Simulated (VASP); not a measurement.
BAsO4 under changes of volume

One of the cells (11.480 Å³/atom); the others are scaled copies at fixed shape and fractional positions:

```
CELL_PARAMETERS angstrom
-2.24376 2.24376 3.42050
2.24376 -2.24376 3.42050
2.24376 2.24376 -3.42050
ATOMIC_POSITIONS crystal
As 0.00000 0.00000 0.00000
O 0.02000 0.60000 0.90000
O 0.88000 0.98000 0.58000
O 0.70000 0.12000 0.10000
O 0.40000 0.30000 0.42000
B 0.75000 0.25000 0.50000
```

* Program: VASP 6.6.1
* Functional: PBE
* Potentials or basis: VASP PAW PBE potentials, release 64 (As, O, B)
* Cutoff: 520 eV
* k mesh: 8 × 8 × 8
* Occupations: fermi-dirac, width 0.05 eV
* Spin: no spin polarisation

| volume (Å³/atom) | energy over the lowest point (meV/atom) | pressure (GPa) | gap on the mesh (eV) | largest force (eV/Å) |
| --- | --- | --- | --- | --- |
| 10.580 | 113.83 | 28.1 | 5.78 | 3.295 |
| 10.805 | ? | ? | ? | ? |
| 11.030 | 49.87 | 17.2 | 5.37 | 2.593 |
| 11.480 | 13.65 | 8.3 | 4.99 | 2.086 |
| 11.705 | 4.29 | 4.5 | 4.80 | 1.906 |
| 11.930 | 0.00 | 1.1 | 4.63 | 1.774 |

Task: What does the run at 10.805 Å³/atom give?

Result: Energy over the lowest point 78.03 meV/atom; pressure 22.4 GPa; gap on the mesh 5.57 eV; largest force 2.919 eV/Å.

Worked out: A Birch-Murnaghan fit of order 3 (a polynomial in V^(-2/3)) to the other rows has its minimum at 12.03 Å³/atom, just outside them, with B0 = V·E''(V) = 167 GPa and B' = 4.4 at fixed shape and positions, which overstates the stiffness. It gives 78.01 meV/atom at 10.805 Å³/atom, against the run's 78.03, and -dE/dV = 22.7 GPa, against 22.4. A straight line through the other rows of the gap, of slope -9.6 eV per unit of ln V, gives 5.57 eV, against the run's 5.57.

Energies are extrapolated to zero smearing.

Caveats: forces of over 1 eV/Å show positions far from the minimum, so gaps and moduli don't describe the material at rest.

A mesh can miss the band edges. Spin-orbit coupling on As is left out.

Timing: 6 timed runs behind this (PBE equation of state; inputs of 6 atoms) took 3.6 to 5.2 min of wall time each (median 4.8 min), on one MPI rank of AMD EPYC 7R43 (Zen 3). Launch command: `mpirun -np 1 vasp_std > vasp.out`. The hosts were shared with other jobs.
